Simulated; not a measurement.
**PbS with Te replacing S: gradients before and after relaxing the atoms**

Start: a supercell of PbS (space group Cmcm) built from a Materials Project structure (computed, not necessarily an observed phase), with all atoms left at the host's positions.

Space group Amm2 (No. 38); a = 8.5586, b = 12.4797, c = 11.9826 Å.

| site | Wyckoff | site symmetry | x | y | z |
| --- | --- | --- | --- | --- | --- |
| Pb1 | 2b | mm2 | 0.5000 | 0.5000 | 0.7028 |
| Pb2 | 2a | mm2 | 0.0000 | 0.5000 | 0.7028 |
| Pb3 | 4e | m.. | 0.5000 | 0.6667 | 0.2028 |
| Pb4 | 4d | m.. | 0.0000 | 0.6667 | 0.2028 |
| Pb7 | 4c | .m. | 0.7500 | 0.5000 | 0.9639 |
| Pb9 | 8f | 1 | 0.7500 | 0.6667 | 0.4639 |
| Te | 2b | mm2 | 0.5000 | 0.5000 | 0.4785 |
| S14 | 2a | mm2 | 0.0000 | 0.5000 | 0.4785 |
| S15 | 4e | m.. | 0.5000 | 0.6667 | 0.9785 |
| S16 | 4d | m.. | 0.0000 | 0.6667 | 0.9785 |
| S19 | 4c | .m. | 0.7500 | 0.5000 | 0.1881 |
| S21 | 8f | 1 | 0.7500 | 0.6667 | 0.6881 |

One atom of each set is listed; the run and its k-mesh use a cell of 24 atoms with edges of 8.65, 11.98, 8.56 Å.

Computed with an electronic-structure code: DFT, PBE, plane waves and PAW, scalar-relativistic, 420 eV cutoff, Γ-centred 3×3×2 k-points, Fermi–Dirac smearing 0.01 eV.

The largest force at the start is 2.5 eV/Å. Relaxing the ions at fixed cell moves them by 0.291 Å at most (atom 13, Te) and 0.102 Å rms.

```csv
site,moved (Å),first shell before,first shell after,V_zz before (10²¹ V/m²),η before
Pb1,0.049,1 Te at 2.69 Å; also 4 S at 2.99 Å,"4 S at 3.01 Å, 1 Te at 3.03 Å",-46.9,0.04
Pb3,0.020,5 S at 2.69–2.99 Å,"5 S at 2.73–2.99 Å, 1 Te at 3.67 Å",-23.5,0.06
Pb7,0.042,5 S at 2.69–2.99 Å,5 S at 2.71–2.97 Å,-21.8,0.08
Pb9,0.162,"4 S at 2.69–2.99 Å, 1 Te at 2.99 Å","4 S at 2.72–3.00 Å, 1 Te at 3.15 Å",17.41,0.99
Te,0.291,5 Pb at 2.69–2.99 Å,7 Pb at 3.03–3.67 Å,-2.20,0.72
S14,0.033,5 Pb at 2.69–2.99 Å,5 Pb at 2.72–3.00 Å,-0.63,0.82
S15,0.046,5 Pb at 2.69–2.99 Å,5 Pb at 2.73–2.98 Å,0.45,0.57
S16,0.119,5 Pb at 2.69–2.99 Å,5 Pb at 2.70–2.94 Å,-0.39,0.88
S19,0.020,5 Pb at 2.69–2.99 Å,5 Pb at 2.71–2.99 Å,-0.51,0.51
S21,0.045,5 Pb at 2.69–2.99 Å,5 Pb at 2.72–3.01 Å,-0.46,0.81
```

Task: How do the gradients change?

Result: 

| site | V_zz after | η after | change of V_zz |
| --- | --- | --- | --- |
| Pb1 | -20.2 | 0.13 | +26.70 |
| Pb3 | -16.41 | 0.08 | +7.10 |
| Pb7 | -20.5 | 0.12 | +1.26 |
| Pb9 | 14.49 | 0.67 | -2.92 |
| Te | 4.90 | 0.35 | +7.10 |
| S14 | -1.75 | 0.36 | – |
| S15 | 1.12 | 0.49 | – |
| S16 | -1.10 | 0.12 | -0.71 |
| S19 | 0.83 | 0.16 | – |
| S21 | 0.79 | 0.52 | – |

The largest change of V_zz along a kept axis is on Pb1, from -46.9 to -20.2. In per cent, |V_zz| changes by -57 to -6 on Pb (all sites that start above 0.5, bar those whose gradient vanishes or changes sign or whose main axis turns by over 40°). Where |V_zz| stays above 0.1 and the axes keep their order, η moves most on S16, from 0.88 to 0.12. V_zz changes sign on Te (same axis). On S14, S19, S21, S15 the largest principal value lies along another axis in the second run, so the two V_zz can't be compared directly. The table leaves out 2 of the 12 sites, with |V_zz| up to 23.37; their tensors move by 5.07 at most along any direction. The statements above cover all sites. The host's own positions weren't relaxed first, so part of the change far from the defect can be the host's relaxation.

The defect repeats with the cell of 24 atoms, so it feels its images: sites between two images don't show the values beside a lone defect, and zeros or small values of η there can come from the images' arrangement. Pb and S carry a gradient in the pure host already, so the values there aren't the defect's effect alone. Spin–orbit coupling is left out, which by the program's warning shifts gradients at and beside heavy atoms such as Pb by some per cent, and by up to a factor of two.
Before: The neighbours have not yet relaxed around the defect (largest force 2.5 eV/Å), so a real crystal will differ.
After: The relaxation keeps the site symmetry mm2 of the start, so the impurity can move only along its axis; a start off the site could end lower.

Timing: of two timed runs behind this (inputs of 24 atoms), the shorter needed 1.9 min of wall time and the longer 6.3 min, on one thread of Arm Neoverse V2. Launch command: `dft run input.yaml --threads 1 --pin off --max-ram 3072MiB --backend cpu --events-out ev --progress --plain --runs-dir out`. The machines were shared with other jobs. The program was a development build.
